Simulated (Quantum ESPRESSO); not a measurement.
Runs of Quantum ESPRESSO 7.5 on TaRu. It takes space group P4/mmm (No. 123, tetragonal). Conventional cell: a = 3.053 Å, b = 3.053 Å, c = 3.389 Å, α = 90.00°, β = 90.00°, γ = 90.00°. Ta (site symmetry 4/mmm) has 8 Ru at 2.74 Å and 4 Ta at 3.05 Å as nearest neighbours. Ru (site symmetry 4/mmm) has 8 Ta at 2.74 Å and 4 Ru at 3.05 Å as nearest neighbours. 

| task | level | potentials or basis | cell | k mesh | cutoff (eV) | SCF threshold | symmetry | form of the LDA correlation | mesh quality | gap on the mesh (eV) | pressure (GPa) | V0 of scaled cells (Å³/atom) | B0 (GPa) |
| --- | --- | --- | --- | --- | --- | --- | --- | --- | --- | --- | --- | --- | --- |
| band structure | PBEsol | GBRV 1.5 PBEsol | as given | 9 × 9 × 8 | 762 | 4e-10 Ry | - | - | not flagged | none | -5.3 | - | - |
| equation of state | r2SCAN | SG15 PBE 1.2 | as given | 5 × 5 × 4 | 1020 | 1e-08 Ry | off | - | coarse | - | - | 15.33 | 274 |
| single point | PBEsol | GBRV 1.5 PBEsol | as given | 9 × 9 × 8 | 762 | 4e-10 Ry | - | - | not flagged | none | -5.3 | - | - |
| equation of state | PBEsol | GBRV 1.5 PBEsol | as given | 9 × 9 × 8 | 762 | 4e-10 Ry | - | - | not flagged | - | - | (a) | 274 |
| equation of state | LDA | GBRV 1.5 LDA | as given | 9 × 9 × 8 | 762 | 4e-10 Ry | - | PZ81 | not flagged | - | - | 15.18 | 289 |
| single point | PBEsol | GBRV 1.5 PBEsol | atoms moved at random, drawn with an rms of 0.05 Å | 9 × 9 × 8 | 762 | 4e-10 Ry | - | - | not flagged | none | -5.1 | - | - |

Alike in all rows: no spin polarisation; smearing fermi-dirac 0.05 eV.

Task: Estimate the missing entries.

Result: (a) 15.48.

Caveats: some runs use coarse meshes; the cell was scaled at fixed shape and fractional positions, which overstates the stiffness of a crystal with free parameters, most of all of layers and chains (some runs); spin-orbit coupling is left out, which moves the levels of the heavy elements (some runs); the potentials were made for another functional, which shifts forces and pressure (some runs).

A k mesh can miss the band edges, and the runs leave out spin-orbit coupling on Ru, Ta.

A gap of «none» marks a metal or a gap under the smearing width.

Wall-clock times with 2 atoms in the input: PBEsol band structure, 31 s; PBEsol single point (2 runs), 22 to 64 s each; PBEsol equation of state, 2.4 min; LDA equation of state, 2.4 min; r2SCAN equation of state, 12 min. They ran on 2 MPI ranks of Arm Neoverse V2. Launch command of the longest: `OMP_NUM_THREADS=1 mpirun -n 2 pw.x -nk 2 -in pw.in > pw.out`. This isn't a like-for-like benchmark. The hosts were shared with other jobs.
